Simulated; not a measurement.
A series in volume scale on CaPb3

Periodic Kohn-Sham DFT of a crystal at fixed atoms, scaled to volume_scale times the given cell; pressure positive in compression, energy less spherical unpolarised free atoms, largest_vzz the field gradient of largest size among the nuclei. The results are calculated, by an electronic-structure code.

The cell before it is scaled or strained (space group Pm-3m, No. 221):
```
cell vectors (Å)
   4.8910     0.0000     0.0000
   0.0000     4.8910     0.0000
   0.0000     0.0000     4.8910
atoms (fractions of the cell vectors)
Ca  0.00000  0.00000  0.00000
Pb  0.00000  0.50000  0.50000
Pb  0.50000  0.00000  0.50000
Pb  0.50000  0.50000  0.00000
```

Settings of every row: method all-electron LAPW; functional LDA; relativity scalar; k mesh 7x7x7; filling fermi-dirac; smearing width 0.03 eV; basis error target 1 meV/atom; nucleus gaussian.

Atom start moment: 0 on all atoms.

Limits: no spin-orbit coupling on heavy atoms.

| row | volume scale | V (Å³/atom) | energy less free atoms (eV/atom) | pressure (GPa) |
| --- | --- | --- | --- | --- |
| 1 | 0.94 | 27.495 | -4.1309 | 0.24 |
| 2 | 0.98 | 28.665 | -4.1257 | -1.605 |
| 3 | 1 | 29.25 | ? | ? |
| 4 | 1.01 | 29.543 | -4.1137 | -2.722 |
| 5 | 1.04 | 30.42 | -4.0962 | -3.664 |

Question: what energy less free atoms and pressure should row 3 give?

Worked fit of energy less free atoms. Take u = (V_r/V)^(2/3) − 1 with V_r = 29.104 Å³ an atom, which is twice the finite (Eulerian) strain; such expansions in the strain, on which the Birch-Murnaghan equation of state is built, carry the rest volume and the bulk modulus. The shown rows have u = 0.03864, 0.01018, -0.00993, -0.02905. Least squares give energy less free atoms = −4.12048 − 0.5934 × u + 8.367 × u² eV/atom; a straight line predicts inner rows, each left out in turn, worse (root mean square 0.0061 against 0.00012 eV/atom). The rows lie off it by 0.0000, 0.0000, 0.0001, 0.0000. Its lowest point lies at u = 0.0355, or V = 27.62 Å³ an atom, and the curvature there gives the bulk modulus at fixed shape and fractions, B = (4/9)(1 + u)² E″(u)/V = 46.3 GPa. The withheld row has u = -0.00333, so the fit gives −4.12048 − 0.5934 × (-0.00333) + 8.367 × (-0.00333)² = -4.1184 eV/atom.

The calculation gave -4.1184 eV/atom. The fit meets it to the printed digit.

Worked fit of pressure. Take u = (V_r/V)^(2/3) − 1 with V_r = 29.104 Å³ an atom, which is twice the finite (Eulerian) strain; such expansions in the strain, on which the Birch-Murnaghan equation of state is built, carry the rest volume and the bulk modulus. The shown rows have u = 0.03864, 0.01018, -0.00993, -0.02905. Least squares give pressure = −2.189 + 55.919 × u + 179.07 × u² GPa; a straight line predicts inner rows, each left out in turn, worse (root mean square 0.13 against 0.0095 GPa). The rows lie off it by 0.001, -0.004, 0.005, -0.002 (root mean square 0.0034 GPa). The pressure vanishes at u = 0.0352, or V = 27.63 Å³ an atom, and there the bulk modulus at fixed shape and fractions is B = −V dP/dV = (2/3)(1 + u) dP/du = 47.3 GPa. The withheld row has u = -0.00333, so the fit gives −2.189 + 55.919 × (-0.00333) + 179.07 × (-0.00333)² = -2.373 GPa.

The calculation gave -2.372 GPa. The fit lies 0.001 GPa (0.026 % of the column's range) below it, one unit of the last digit.

Run times: 5 timed runs behind this (inputs of 4 atoms) took 28 to 70 s of wall time each (median 28 s), on one thread of Intel Xeon Platinum 8488C (Sapphire Rapids). Launch command: `dft run input.yaml --threads 1 --pin off --max-ram 4096MiB --backend cpu --events-out ev --progress --plain --runs-dir out`. The hosts were shared with other jobs. The program was a development build.
